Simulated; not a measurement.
**What is wrong with this input? (SnAu)**

The input below was meant for crystalline SnAu, with r2SCAN, plane waves and PAW.

```yaml
crystal:
  lattice:
    - [4.3139984447, 0.0, 0.0]
    - [-2.1569992223, 3.736032245, 0.0]
    - [0.0, 0.0, 5.512]
  atoms:
    - { symbol: Sn, position: [0.3869319927, 0.6675045921, 0.2709902732] }
    - { symbol: Sn, position: [0.6575055579, 0.334628863, 0.7966102136] }
    - { symbol: Au, position: [-0.029070367, -0.0190672348, 0.0382256866] }
    - { symbol: Au, position: [0.0153850556, 0.0154133726, 0.4724475761] }
basis:
  ecutwfc: 500
kpoints:
  mp_grid: { grid: [6, 6, 4] }
hamiltonian:
  xc: r2scan
scf:
  occupations: { method: gaussian, width: 0.1 }
output:
  forces: true
  stress: true
  eigenvalues: true
relax:
  adjacent_minimum: "off"
  f_tol: 0.005
  max_steps: 1
  cell: { stress_tol: 0.05 }
```

Command:

```bash
dft run input.yaml --threads 1 --pin off --max-ram 2560MiB --backend cpu --events-out ev --progress --plain --runs-dir out
```

From the log (HF is the Harris–Foulkes energy, dr2 the density residual in eV):

```text
Crystal: 4 atoms, lattice volume = 88.838 Å³
Basis set: ecut = 500 eV, 2247 PW (Γ), exchange–correlation on 128×128×180 points (64 copies of the dense FFT grid, shifted against one another)
Bands: 40, of which v1, the nominal top of the filled ones, is band 33 counted from 1 (32 counted from 0)
Symmetry: 1 space group operations
Space group: P1 (ITA 1), of the structure as read, at distance tolerance 4.5e-5 Å
k-points: 76 of 144 (time reversal used)
PAW frozen core: Sn, regenerated for the run's functional (the file was generated under x = pbe(κ = 0.804, μ = 0.2195), c = pbe(β = 0.0667))
PAW frozen core: Au, regenerated for the run's functional (the file was generated under x = pbe(κ = 0.804, μ = 0.2195), c = pbe(β = 0.0667))
Initial density: superposition of atomic densities, corrected by the library's trained network
SCF iter   1: HF=-38403.530590 eV  Δρ=9.36e-3  dr2=9.41e-2  dr2_τ=3.75e-2
SCF iter   2: HF=-38403.551341 eV  Δρ=7.00e-3  dr2=3.75e-2  dr2_τ=8.94e-3
SCF iter   3: HF=-38403.542182 eV  Δρ=9.88e-4  dr2=1.41e-3  dr2_τ=6.76e-5
SCF iter   4: HF=-38403.542188 eV  Δρ=3.08e-4  dr2=1.26e-4  dr2_τ=9.54e-6
   ...
SCF iter   9: HF=-38403.542176 eV  Δρ=1.04e-6  dr2=1.19e-9  dr2_τ=1.01e-10
SCF iter  10: HF=-38403.542176 eV  Δρ=3.50e-7  dr2=8.38e-11  dr2_τ=6.49e-12
SCF iter  11: F=-38403.542176 eV  HF=-38403.542176 eV  Δρ=1.28e-7  dr2=1.44e-11  dr2_τ=1.42e-12
SCF 1 converged in 11 iterations: F = -38403.542176 eV  dr2 = 1.44e-11
relax step   1: F+E_penalty+E_count = -38403.54217633 eV  Δ(F+E_penalty+E_count) = +0.000e0 eV  max|allowed force component| = 5.873e0 eV/Å  Δτ_max = 0.0000 Å  P = +12.236 GPa  Ω = 88.838 Å³  (11 SCF iters, accepted)
Step failed. What follows is not a result of the run: it is the report of the last solve that finished, which converged after 11 SCF iterations.
Free energy (F): -38403.542176 eV
E sigma→0 (E₀):  -38403.537073 eV
Entropy (-TS):   -0.010207 eV (-2.552 meV/atom)
Fermi energy:    14.789179 eV
--- Forces (eV/Å), atoms counted from 1 ---
  atom   1  Sn    -2.32554173    -0.68547178     0.36766396
  atom   2  Sn    -0.05141005    -0.21651664    -0.76104016
  atom   3  Au     1.21780218     0.59832244    -5.47993099
  atom   4  Au     1.15915486     0.30367242     5.87330530
--- Stress (GPa, compression-positive) ---
        8.380846       5.241738      -0.201924
        5.241738       8.101472       0.304085
       -0.201924       0.304085      20.226177
  P = ⅓ Tr σ = 12.2362 GPa (122.362 kbar)
```

Problem. Which fault does the input hold?
A. No empty bands beside a smearing
B. One k-point for a metal
C. No spin polarisation on a magnet
D. A relaxation cut at too few steps
E. Spin-orbit coupling without non-collinear spin

Solution. D. Forces or stress still stood over their tolerances at the last step allowed. The cure is more steps.

Mended input, as a difference:

```diff
 relax:
-  max_steps: 1
+  max_steps: 100
```

The mended run converges, with no gap, a pressure of 0.02 GPa.

Time of the mended run: 5.7 min on 1 thread of Intel(R) Xeon(R) Platinum 8259CL CPU @ 2.50GHz (Skylake/Cascade Lake), on a shared host, peak memory 0.72 GiB.